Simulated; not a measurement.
These are results of DFT PBE, scalar-relativistic, plane waves, PAW, not measurements. Settings: cutoff 420 eV, Γ-centred meshes spaced at most about 0.3 Å⁻¹, and about 0.25 Å⁻¹ or finer for metals (2π included), Gaussian smearing. Spin is collinear in cells that carry moments; the others ran without spin or lost their moments.

Temperature and zero-point effects are left out.

Question: Which of these relaxed structures of Mn3C is the lowest in energy?
1.
(parallel moments up to 1.6 μB, with smaller opposite ones on C)
```xyz
4
Lattice="3.3866 0.0000 0.0000 0.0000 3.3866 0.0000 0.0000 0.0000 3.3866" Properties=species:S:1:pos:R:3 pbc="T T T"
Mn    0.0000    1.6933    1.6933
Mn    1.6933    0.0000    1.6933
Mn    1.6933    1.6933    0.0000
C     0.0000    0.0000    0.0000
```

2.
(no moments)
```xyz
16
Lattice="4.9232 0.0000 0.0000 0.0000 6.6878 0.0000 0.0000 0.0000 4.4402" Properties=species:S:1:pos:R:3 pbc="T T T"
Mn    3.3780    0.4420    1.5227
Mn    0.9164    2.9019    0.6974
Mn    1.5453    3.7859    2.9175
Mn    4.0069    6.2458    3.7428
Mn    1.5453    6.2458    2.9175
Mn    4.0069    3.7859    3.7428
Mn    3.3780    2.9019    1.5227
Mn    0.9164    0.4420    0.6974
Mn    2.6193    1.6719    3.7253
Mn    0.1577    1.6719    2.9351
Mn    2.3039    5.0158    0.7150
Mn    4.7655    5.0158    1.5052
C     4.3227    1.6719    0.2901
C     1.8611    1.6719    1.9301
C     0.6005    5.0158    4.1502
C     3.0621    5.0158    2.5102
```

3.
(no moments)
```xyz
8
Lattice="4.6220 0.0000 0.0000 0.0000 4.1457 2.0088 0.0000 -4.1457 2.0088" Properties=species:S:1:pos:R:3 pbc="T T T"
Mn    0.0000    0.0000    2.0956
Mn    1.1555   -2.3870    2.4087
Mn    2.3110    0.0000    2.0956
Mn    1.1555    3.3944    2.1769
Mn    3.4665   -3.3944    2.1769
Mn    3.4665    2.3870    2.4087
C     3.4665   -1.5759    2.3584
C     1.1555    1.5759    2.3584
```

Answer: 2. The next of these, cell 3, lies 0.38 eV/atom higher. Forms: cell 2 Pnma; cell 3 Ama2; cell 1 Cu3Au (L1_2) type, Pm-3m. Counting Mn atoms around C (those within 1.25 times the shortest such distance or 1.15 times the sum of covalent radii; a plus sign parts nearer from farther groups): cell 2 has C 6+2; cell 3 has C 5+2; cell 1 has C 12. Origin: cell 1 and cell 3, invented; cell 2, reached from a Materials Project cell.

The magnetic state reached may not be the lowest. Cells relaxed within their symmetry can be saddle points. Some candidate types were left out of the draw beforehand, so a known form may be missing.
